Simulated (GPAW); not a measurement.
# Ru (P6_3/mmc) in GPAW: notebook

The runs below take Ru through relaxation of cell and atoms, with MS2, rSCAN, SCAN+D3(BJ), revTPSS+D3(BJ).

Everything below comes from runs of GPAW 26.7.0. Logs are shortened: lines on timing, memory, paths and dates and some standing lists are left out, and cuts for length are marked. The log counts tension as positive stress, the text compression.

**1. Starting point**

Symmetry: P6_3/mmc, No. 194, hexagonal system. Conventional cell: a = 2.706 Å, b = 2.706 Å, c = 4.282 Å, α = 90.00°, β = 90.00°, γ = 120.00°. Ru (site symmetry -6m2) is surrounded by 12 Ru at 2.65 to 2.71 Å.

**2. Relaxation of cell and atoms, MS2**

run.py

```python
from ase.filters import FrechetCellFilter
from ase.io import read, write
from ase.optimize import BFGS
from gpaw import GPAW, PW

atoms = read('Ru.xyz')

calc = GPAW(mode=PW(600),
            xc='MGGA_X_MS2+GGA_C_REGTPSS',
            kpts={'size': (8, 8, 5), 'gamma': True},
            occupations={'name': 'fermi-dirac', 'width': 0.05},
            nbands=29,
            convergence={'density': 1e-06, 'energy': 1e-06, 'eigenstates': 1e-10},
            maxiter=150,
            txt='gpaw.txt')
atoms.calc = calc
opt = BFGS(FrechetCellFilter(atoms), trajectory='relax.traj', logfile='-')
done = opt.run(fmax=0.01, steps=100)
calc.write('gs.gpw')
write('result.traj', atoms)
print('Converged:', done)
print('Cell:', atoms.cell.cellpar().round(4))
print('Volume:', round(atoms.get_volume(), 4))
print(atoms.get_scaled_positions().round(5))
```

Ru.xyz

```xyz
2
Lattice="2.7058000000 0.0000000000 0.0000000000 -1.3529000000 2.3432915376 0.0000000000 0.0000000000 0.0000000000 4.2819000000" Properties=species:S:1:pos:R:3 pbc="T T T"
Ru     1.3529000001      0.7810971791      3.2114250000
Ru    -0.0000000001      1.5621943585      1.0704750000
```

Potentials or basis: GPAW PAW data sets (gpaw-data 1.2.1), pw.

On the command line:

```console
$ OMP_NUM_THREADS=1 python run.py
```

gpaw.txt:

```text
__  _  _
 | _ |_)|_||  |
 |__||  | ||/\| - 26.7.0

Input parameters:
  mode=PW(ecut=600.0),
  convergence={'density': 1e-06, 'energy': 1e-06, 'eigenstates': 1e-10},
  kpts=MonkhorstPack(size=(8, 8, 5), gamma=True),
  maxiter=150,
  nbands=29,
  occupations=Occupations(name='fermi-dirac', width=0.05),
  xc=XC(name='MGGA_X_MS2+GGA_C_REGTPSS')

Diagonalizing LCAO Hamiltonian
Converting LCAO to pw mode

          Ru

        Ru

Atoms  # Å, Bohr magnetons
|   | symbol |         x |        y |        z |    initial magnetic moments |
|---|--------|-----------|----------|----------|-----------------------------|
| 0 |     Ru |  1.352900 | 0.781097 | 3.211425 | ( 0.0000,  0.0000,  0.0000) |
| 1 |     Ru | -0.000000 | 1.562194 | 1.070475 | ( 0.0000,  0.0000,  0.0000) |

Unit cell  # Å
| periodic |         x |        y |        z |  lengths |     angles |
|----------|-----------|----------|----------|----------|------------|
|      yes |  2.705800 | 0.000000 | 0.000000 | 2.705800 |  90.000000 |
|      yes | -1.352900 | 2.343292 | 0.000000 | 2.705800 |  90.000000 |
|      yes |  0.000000 | 0.000000 | 4.281900 | 4.281900 | 120.000000 |

Number of symmetries: 12
Symmetry operations  # r_c * U_cc + t_c -> r_c
|    | kind |            matrix            |
|----|------|------------------------------|
|  0 |  σ   |  1, 1, 0,  0,-1, 0,  0, 0, 1 |
|  1 |  S6  |  1, 1, 0, -1, 0, 0,  0, 0,-1 |
|  2 |  E   |  1, 0, 0,  0, 1, 0,  0, 0, 1 |
|  3 |  C2  |  1, 0, 0, -1,-1, 0,  0, 0,-1 |
|  4 |  C2  |  0, 1, 0,  1, 0, 0,  0, 0,-1 |
|  5 |  C3  |  0, 1, 0, -1,-1, 0,  0, 0, 1 |
|  6 |  S6  |  0,-1, 0,  1, 1, 0,  0, 0,-1 |
|  7 |  σ   |  0,-1, 0, -1, 0, 0,  0, 0, 1 |
|  8 |  σ   | -1, 0, 0,  1, 1, 0,  0, 0, 1 |
|  9 |  i   | -1, 0, 0,  0,-1, 0,  0, 0,-1 |
| 10 |  C3  | -1,-1, 0,  1, 0, 0,  0, 0, 1 |
| 11 |  C2  | -1,-1, 0,  0, 1, 0,  0, 0,-1 |

BZ-sampling:
  Number of BZ points: 320
  Number of IBZ points: 40

  Monkhorst-Pack size: [8, 8, 5]
  Monkhorst-Pack shift: [0.0625, 0.0625, 0.0]

K-points  # in reciprocal-cell coordinates
|     |                                coordinates |     weight |
|-----|--------------------------------------------|------------|
|   0 | (  0.00000000,   0.00000000,   0.00000000) | 0.00312500 |
|   1 | (  0.00000000,   0.00000000,   0.20000000) | 0.00625000 |
|   2 | (  0.00000000,   0.00000000,   0.40000000) | 0.00625000 |
|   3 | (  0.12500000,   0.00000000,  -0.40000000) | 0.01875000 |
|   4 | (  0.12500000,   0.00000000,  -0.20000000) | 0.01875000 |
|   5 | (  0.12500000,   0.00000000,   0.00000000) | 0.01875000 |
|   6 | (  0.12500000,   0.00000000,   0.20000000) | 0.01875000 |
|   7 | (  0.12500000,   0.00000000,   0.40000000) | 0.01875000 |
|   8 | (  0.25000000,  -0.12500000,   0.00000000) | 0.01875000 |
|   9 | (  0.25000000,  -0.12500000,   0.20000000) | 0.03750000 |
| ... |                                            |            |
|  39 | (  0.50000000,   0.50000000,   0.40000000) | 0.01875000 |

Plane wave coefficients: 929
Cutoff: 600.0 eV
[... 116 lines left out ...]
Fermi level: 13.326
Eigenvalues  # (at kpt = [0.000, 0.000, 0.000])
| band index |      eig [eV] | occ [0-2] |
|------------|---------------|-----------|
|          0 |       -61.306 |     2.000 |
|        ... |               |           |
|          9 |         7.120 |     2.000 |
|         10 |        10.752 |     2.000 |
|         11 |        10.752 |     2.000 |
|         12 |        10.938 |     2.000 |
|         13 |        11.442 |     2.000 |
|         14 |        11.442 |     2.000 |
[... 8 lines left out ...]
|         23 |        31.969 |     0.000 |
|         24 |        36.860 |     0.000 |
|        ... |               |           |
|         28 |        38.497 |     0.000 |

No gap
No difference between direct/indirect transitions

Stress tensor  # eV/Ang^3
|         x |         y |         z |
|-----------|-----------|-----------|
|  0.034980 | -0.000000 |  0.000000 |
| -0.000000 |  0.034980 | -0.000000 |
|  0.000000 | -0.000000 |  0.040508 |

Forces  # eV/Ang
|        x |       y |        z |
|----------|---------|----------|
| -0.00000 | 0.00000 | -0.00011 |  # Ru   0
|  0.00000 | 0.00000 |  0.00011 |  # Ru   1

Interpolating wave functions to new cell

          Ru

        Ru

Atoms  # Å, Bohr magnetons
|   | symbol |         x |        y |        z |    initial magnetic moments |
|---|--------|-----------|----------|----------|-----------------------------|
| 0 |     Ru |  1.348319 | 0.778452 | 3.198835 | ( 0.0000,  0.0000,  0.0000) |
| 1 |     Ru | -0.000000 | 1.556905 | 1.066280 | ( 0.0000,  0.0000,  0.0000) |

Unit cell  # Å
| periodic |         x |        y |        z |  lengths |     angles |
|----------|-----------|----------|----------|----------|------------|
|      yes |  2.696638 | 0.000000 | 0.000000 | 2.696638 |  90.000000 |
|      yes | -1.348319 | 2.335357 | 0.000000 | 2.696638 |  90.000000 |
|      yes | -0.000000 | 0.000000 | 4.265115 | 4.265115 | 120.000000 |

Number of symmetries: 12
Symmetry operations  # r_c * U_cc + t_c -> r_c
|    | kind |            matrix            |
|----|------|------------------------------|
|  0 |  σ   |  1, 1, 0,  0,-1, 0,  0, 0, 1 |
|  1 |  S6  |  1, 1, 0, -1, 0, 0,  0, 0,-1 |
|  2 |  E   |  1, 0, 0,  0, 1, 0,  0, 0, 1 |
|  3 |  C2  |  1, 0, 0, -1,-1, 0,  0, 0,-1 |
|  4 |  C2  |  0, 1, 0,  1, 0, 0,  0, 0,-1 |
|  5 |  C3  |  0, 1, 0, -1,-1, 0,  0, 0, 1 |
|  6 |  S6  |  0,-1, 0,  1, 1, 0,  0, 0,-1 |
|  7 |  σ   |  0,-1, 0, -1, 0, 0,  0, 0, 1 |
|  8 |  σ   | -1, 0, 0,  1, 1, 0,  0, 0, 1 |
|  9 |  i   | -1, 0, 0,  0,-1, 0,  0, 0,-1 |
| 10 |  C3  | -1,-1, 0,  1, 0, 0,  0, 0, 1 |
| 11 |  C2  | -1,-1, 0,  0, 1, 0,  0, 0,-1 |

BZ-sampling:
  Number of BZ points: 320
  Number of IBZ points: 40

  Monkhorst-Pack size: [8, 8, 5]
  Monkhorst-Pack shift: [0.0625, 0.0625, 0.0]

K-points  # in reciprocal-cell coordinates
|     |                                coordinates |     weight |
|-----|--------------------------------------------|------------|
|   0 | (  0.00000000,   0.00000000,   0.00000000) | 0.00312500 |
|   1 | (  0.00000000,   0.00000000,   0.20000000) | 0.00625000 |
|   2 | (  0.00000000,   0.00000000,   0.40000000) | 0.00625000 |
|   3 | (  0.12500000,   0.00000000,  -0.40000000) | 0.01875000 |
|   4 | (  0.12500000,   0.00000000,  -0.20000000) | 0.01875000 |
|   5 | (  0.12500000,   0.00000000,   0.00000000) | 0.01875000 |
|   6 | (  0.12500000,   0.00000000,   0.20000000) | 0.01875000 |
|   7 | (  0.12500000,   0.00000000,   0.40000000) | 0.01875000 |
|   8 | (  0.25000000,  -0.12500000,   0.00000000) | 0.01875000 |
|   9 | (  0.25000000,  -0.12500000,   0.20000000) | 0.03750000 |
| ... |                                            |            |
|  39 | (  0.50000000,   0.50000000,   0.40000000) | 0.01875000 |

Plane wave coefficients: 929
Cutoff: 600.0 eV
[... 118 lines left out ...]
Fermi level: 13.532
Eigenvalues  # (at kpt = [0.000, 0.000, 0.000])
| band index |      eig [eV] | occ [0-2] |
|------------|---------------|-----------|
|          0 |       -61.123 |     2.000 |
|        ... |               |           |
|          9 |         7.238 |     2.000 |
|         10 |        10.911 |     2.000 |
|         11 |        10.911 |     2.000 |
|         12 |        11.107 |     2.000 |
|         13 |        11.614 |     2.000 |
|         14 |        11.614 |     2.000 |
[... 8 lines left out ...]
|         23 |        32.219 |     0.000 |
|         24 |        37.230 |     0.000 |
|        ... |               |           |
|         28 |        38.794 |     0.000 |

No gap
No difference between direct/indirect transitions

Stress tensor  # eV/Ang^3
|         x |        y |        z |
|-----------|----------|----------|
|  0.014129 | 0.000000 | 0.000000 |
| -0.000000 | 0.014129 | 0.000000 |
|  0.000000 | 0.000000 | 0.016689 |

Forces  # eV/Ang
|        x |        y |        z |
|----------|----------|----------|
|  0.00000 | -0.00000 | -0.00004 |  # Ru   0
| -0.00000 |  0.00000 |  0.00004 |  # Ru   1

Interpolating wave functions to new cell

          Ru

        Ru

Atoms  # Å, Bohr magnetons
|   | symbol |         x |        y |        z |    initial magnetic moments |
|---|--------|-----------|----------|----------|-----------------------------|
| 0 |     Ru |  1.345262 | 0.776687 | 3.190269 | ( 0.0000,  0.0000,  0.0000) |
| 1 |     Ru | -0.000000 | 1.553375 | 1.063426 | ( 0.0000,  0.0000,  0.0000) |

Unit cell  # Å
| periodic |         x |         y |         z |  lengths |     angles |
|----------|-----------|-----------|-----------|----------|------------|
|      yes |  2.690524 | -0.000000 |  0.000000 | 2.690524 |  90.000000 |
|      yes | -1.345262 |  2.330062 | -0.000000 | 2.690524 |  90.000000 |
|      yes |  0.000000 |  0.000000 |  4.253696 | 4.253696 | 120.000000 |

Number of symmetries: 12
Symmetry operations  # r_c * U_cc + t_c -> r_c
|    | kind |            matrix            |
|----|------|------------------------------|
|  0 |  σ   |  1, 1, 0,  0,-1, 0,  0, 0, 1 |
|  1 |  S6  |  1, 1, 0, -1, 0, 0,  0, 0,-1 |
|  2 |  E   |  1, 0, 0,  0, 1, 0,  0, 0, 1 |
|  3 |  C2  |  1, 0, 0, -1,-1, 0,  0, 0,-1 |
|  4 |  C2  |  0, 1, 0,  1, 0, 0,  0, 0,-1 |
|  5 |  C3  |  0, 1, 0, -1,-1, 0,  0, 0, 1 |
|  6 |  S6  |  0,-1, 0,  1, 1, 0,  0, 0,-1 |
|  7 |  σ   |  0,-1, 0, -1, 0, 0,  0, 0, 1 |
|  8 |  σ   | -1, 0, 0,  1, 1, 0,  0, 0, 1 |
|  9 |  i   | -1, 0, 0,  0,-1, 0,  0, 0,-1 |
| 10 |  C3  | -1,-1, 0,  1, 0, 0,  0, 0, 1 |
| 11 |  C2  | -1,-1, 0,  0, 1, 0,  0, 0,-1 |

BZ-sampling:
  Number of BZ points: 320
  Number of IBZ points: 40

  Monkhorst-Pack size: [8, 8, 5]
  Monkhorst-Pack shift: [0.0625, 0.0625, 0.0]

K-points  # in reciprocal-cell coordinates
|     |                                coordinates |     weight |
|-----|--------------------------------------------|------------|
|   0 | (  0.00000000,   0.00000000,   0.00000000) | 0.00312500 |
|   1 | (  0.00000000,   0.00000000,   0.20000000) | 0.00625000 |
|   2 | (  0.00000000,   0.00000000,   0.40000000) | 0.00625000 |
|   3 | (  0.12500000,   0.00000000,  -0.40000000) | 0.01875000 |
|   4 | (  0.12500000,   0.00000000,  -0.20000000) | 0.01875000 |
|   5 | (  0.12500000,   0.00000000,   0.00000000) | 0.01875000 |
|   6 | (  0.12500000,   0.00000000,   0.20000000) | 0.01875000 |
|   7 | (  0.12500000,   0.00000000,   0.40000000) | 0.01875000 |
|   8 | (  0.25000000,  -0.12500000,   0.00000000) | 0.01875000 |
|   9 | (  0.25000000,  -0.12500000,   0.20000000) | 0.03750000 |
| ... |                                            |            |
|  39 | (  0.50000000,   0.50000000,   0.40000000) | 0.01875000 |

Plane wave coefficients: 911
Cutoff: 600.0 eV
[... 118 lines left out ...]
Fermi level: 13.672
Eigenvalues  # (at kpt = [0.000, 0.000, 0.000])
| band index |      eig [eV] | occ [0-2] |
|------------|---------------|-----------|
|          0 |       -60.998 |     2.000 |
|        ... |               |           |
|          9 |         7.318 |     2.000 |
|         10 |        11.018 |     2.000 |
|         11 |        11.018 |     2.000 |
|         12 |        11.222 |     2.000 |
|         13 |        11.732 |     2.000 |
|         14 |        11.732 |     2.000 |
[... 8 lines left out ...]
|         23 |        32.389 |     0.000 |
|         24 |        37.480 |     0.000 |
|        ... |               |           |
|         28 |        38.995 |     0.000 |

No gap
No difference between direct/indirect transitions

Stress tensor  # eV/Ang^3
|         x |         y |         z |
|-----------|-----------|-----------|
| -0.000503 |  0.000000 |  0.000000 |
|  0.000000 | -0.000503 |  0.000000 |
|  0.000000 |  0.000000 | -0.000212 |

Forces  # eV/Ang
|       x |       y |        z |
|---------|---------|----------|
| 0.00000 | 0.00000 |  0.00001 |  # Ru   0
| 0.00000 | 0.00000 | -0.00001 |  # Ru   1

# Writing to gs.gpw (mode='')
```

Run time: 1.7 min. Hardware: 1 thread of Intel Xeon 6975P-C (Granite Rapids), shared host; peak memory 0.46 GiB.

What came out:

* Free energy: -12.5358 eV
* Relaxed volume: 13.33 Å³/atom
* Relaxed cell: a = 2.691 Å, b = 2.691 Å, c = 4.254 Å, α = 90.00°, β = 90.00°, γ = 120.00°
* Space group after relaxing (to 0.05 Å): P6_3/mmc (No. 194)
* Energy gained by relaxing: 4.1 meV/atom
* Ionic steps: 3
* Pressure after relaxing: 0.1 GPa
* Band gap on the k mesh: none (metal or under the smearing width)

The path:
| step | energy change (eV) | largest force (eV/Å) | pressure (GPa) | volume (Å³) |
| --- | --- | --- | --- | --- |
| 1 | 0.0000 | 0.0001 | -5.90 | 27.15 |
| 2 | -0.0070 | 0.0000 | -2.40 | 26.86 |
| 3 | -0.0082 | 0.0000 | 0.07 | 26.67 |

Final structure:
```
Ru
1.0
     2.69052    0.00000    0.00000
    -1.34526    2.33006    0.00000
     0.00000    0.00000    4.25370
Ru
2
Direct
  0.66667 0.33333 0.75000
  0.33333 0.66667 0.25000
```

Caveat: the real-space grid changes only in steps as the cell moves; the PAW data sets were made with another functional, which shifts forces and pressure a little.

**3. Relaxation of cell and atoms, rSCAN**

run.py

```python
from ase.filters import FrechetCellFilter
from ase.io import write
from ase.optimize import FIRE
from ase.spacegroup import crystal
from gpaw import GPAW, PW

# Ru 2c
atoms = crystal(['Ru'],
                basis=[[0.6666666667, 0.3333333333, 0.75]],
                spacegroup=194, setting=1,  # P6_3/mmc
                cellpar=[2.7058, 2.7058, 4.2819, 90.0, 90.0, 120.0],
                primitive_cell=True)

calc = GPAW(mode=PW(600),
            xc='MGGA_X_RSCAN+MGGA_C_RSCAN',
            kpts={'size': (8, 8, 5), 'gamma': True},
            occupations={'name': 'fermi-dirac', 'width': 0.05},
            nbands=29,
            convergence={'density': 1e-06, 'energy': 1e-06, 'eigenstates': 1e-10},
            maxiter=150,
            txt='gpaw.txt')
atoms.calc = calc
opt = FIRE(FrechetCellFilter(atoms), trajectory='relax.traj', logfile='-')
done = opt.run(fmax=0.02, steps=60)
calc.write('gs.gpw')
write('result.traj', atoms)
print('Converged:', done)
print('Cell:', atoms.cell.cellpar().round(4))
print('Volume:', round(atoms.get_volume(), 4))
print(atoms.get_scaled_positions().round(5))
```

Potentials or basis: GPAW PAW data sets (gpaw-data 1.2.1), pw.

On the command line:

```console
$ OMP_NUM_THREADS=1 python run.py
```

gpaw.txt:

```text
__  _  _
 | _ |_)|_||  |
 |__||  | ||/\| - 26.7.0

Input parameters:
  mode=PW(ecut=600.0),
  convergence={'density': 1e-06, 'energy': 1e-06, 'eigenstates': 1e-10},
  kpts=MonkhorstPack(size=(8, 8, 5), gamma=True),
  maxiter=150,
  nbands=29,
  occupations=Occupations(name='fermi-dirac', width=0.05),
  xc=XC(name='MGGA_X_RSCAN+MGGA_C_RSCAN')

Diagonalizing LCAO Hamiltonian
Converting LCAO to pw mode

          Ru

        Ru

Atoms  # Å, Bohr magnetons
|   | symbol |         x |        y |        z |    initial magnetic moments |
|---|--------|-----------|----------|----------|-----------------------------|
| 0 |     Ru |  1.352900 | 0.781097 | 3.211425 | ( 0.0000,  0.0000,  0.0000) |
| 1 |     Ru | -0.000000 | 1.562194 | 1.070475 | ( 0.0000,  0.0000,  0.0000) |

Unit cell  # Å
| periodic |         x |        y |        z |  lengths |     angles |
|----------|-----------|----------|----------|----------|------------|
|      yes |  2.705800 | 0.000000 | 0.000000 | 2.705800 |  90.000000 |
|      yes | -1.352900 | 2.343292 | 0.000000 | 2.705800 |  90.000000 |
|      yes |  0.000000 | 0.000000 | 4.281900 | 4.281900 | 120.000000 |

Number of symmetries: 12
Symmetry operations  # r_c * U_cc + t_c -> r_c
|    | kind |            matrix            |
|----|------|------------------------------|
|  0 |  σ   |  1, 1, 0,  0,-1, 0,  0, 0, 1 |
|  1 |  S6  |  1, 1, 0, -1, 0, 0,  0, 0,-1 |
|  2 |  E   |  1, 0, 0,  0, 1, 0,  0, 0, 1 |
|  3 |  C2  |  1, 0, 0, -1,-1, 0,  0, 0,-1 |
|  4 |  C2  |  0, 1, 0,  1, 0, 0,  0, 0,-1 |
|  5 |  C3  |  0, 1, 0, -1,-1, 0,  0, 0, 1 |
|  6 |  S6  |  0,-1, 0,  1, 1, 0,  0, 0,-1 |
|  7 |  σ   |  0,-1, 0, -1, 0, 0,  0, 0, 1 |
|  8 |  σ   | -1, 0, 0,  1, 1, 0,  0, 0, 1 |
|  9 |  i   | -1, 0, 0,  0,-1, 0,  0, 0,-1 |
| 10 |  C3  | -1,-1, 0,  1, 0, 0,  0, 0, 1 |
| 11 |  C2  | -1,-1, 0,  0, 1, 0,  0, 0,-1 |
[... 367 lines left out ...]
|          9 |         6.897 |     2.000 |
|         10 |        10.601 |     2.000 |
|         11 |        10.601 |     2.000 |
|         12 |        10.777 |     2.000 |
|         13 |        11.298 |     2.000 |
|         14 |        11.298 |     2.000 |
[... 8 lines left out ...]
|         23 |        32.750 |     0.000 |
|         24 |        37.793 |     0.000 |
|        ... |               |           |
|         28 |        39.582 |     0.000 |

No gap
No difference between direct/indirect transitions

Stress tensor  # eV/Ang^3
|         x |        y |        z |
|-----------|----------|----------|
|  0.007907 | 0.000000 | 0.000000 |
| -0.000000 | 0.007907 | 0.000000 |
|  0.000000 | 0.000000 | 0.015492 |

Forces  # eV/Ang
|        x |        y |        z |
|----------|----------|----------|
| -0.00000 |  0.00000 | -0.00004 |  # Ru   0
|  0.00000 | -0.00000 |  0.00004 |  # Ru   1

Interpolating wave functions to new cell

          Ru

        Ru

Atoms  # Å, Bohr magnetons
|   | symbol |         x |        y |        z |    initial magnetic moments |
|---|--------|-----------|----------|----------|-----------------------------|
| 0 |     Ru |  1.349548 | 0.779162 | 3.197389 | ( 0.0000,  0.0000,  0.0000) |
| 1 |     Ru | -0.000000 | 1.558324 | 1.065799 | ( 0.0000,  0.0000,  0.0000) |
[... 857 lines left out ...]
No gap
No difference between direct/indirect transitions

Stress tensor  # eV/Ang^3
|         x |         y |        z |
|-----------|-----------|----------|
| -0.001365 |  0.000000 | 0.000000 |
|  0.000000 | -0.001365 | 0.000000 |
|  0.000000 |  0.000000 | 0.000809 |

Forces  # eV/Ang
|       x |        y |        z |
|---------|----------|----------|
| 0.00000 | -0.00000 | -0.00000 |  # Ru   0
| 0.00000 |  0.00000 |  0.00000 |  # Ru   1

# Writing to gs.gpw (mode='')
```

Wall time 3.3 min (1 thread of Intel Xeon 6975P-C (Granite Rapids), shared host); peak memory 0.68 GiB.

Results:

- Free energy: -73.6604 eV
- Relaxed volume: 13.45 Å³/atom
- Relaxed cell: a = 2.700 Å, b = 2.700 Å, c = 4.263 Å, α = 90.00°, β = 90.00°, γ = 120.00°
- Space group after relaxing (to 0.05 Å): P6_3/mmc (No. 194)
- Energy gained by relaxing: 1.0 meV/atom
- Ionic steps: 6
- Pressure after relaxing: 0.1 GPa
- Band gap on the k mesh: none (metal or under the smearing width)

Stress tensor (GPa, compression positive):
```
 0.22  0.00  0.00
 0.00  0.22  0.00
 0.00  0.00 -0.13
```

Step by step:
```
step  energy change (eV)  largest force (eV/Å)  pressure (GPa)  volume (Å³)
   1              0.0000                0.0001           -2.84        27.15
   2             -0.0013                0.0000           -1.67        27.05
   3             -0.0020                0.0000            0.23        26.90
   4             -0.0020                0.0000            0.21        26.90
   5             -0.0020                0.0000            0.16        26.90
   6             -0.0020                0.0000            0.10        26.91
```

Final structure:
```
Ru
1.0
     2.69972    0.00000    0.00000
    -1.34986    2.33803    0.00000
     0.00000    0.00000    4.26291
Ru
2
Direct
  0.66667 0.33333 0.75000
  0.33333 0.66667 0.25000
```

Caveat: the real-space grid changes only in steps as the cell moves; the PAW data sets were made with another functional, which shifts forces and pressure a little.

(Continued in part 2 of 2.)
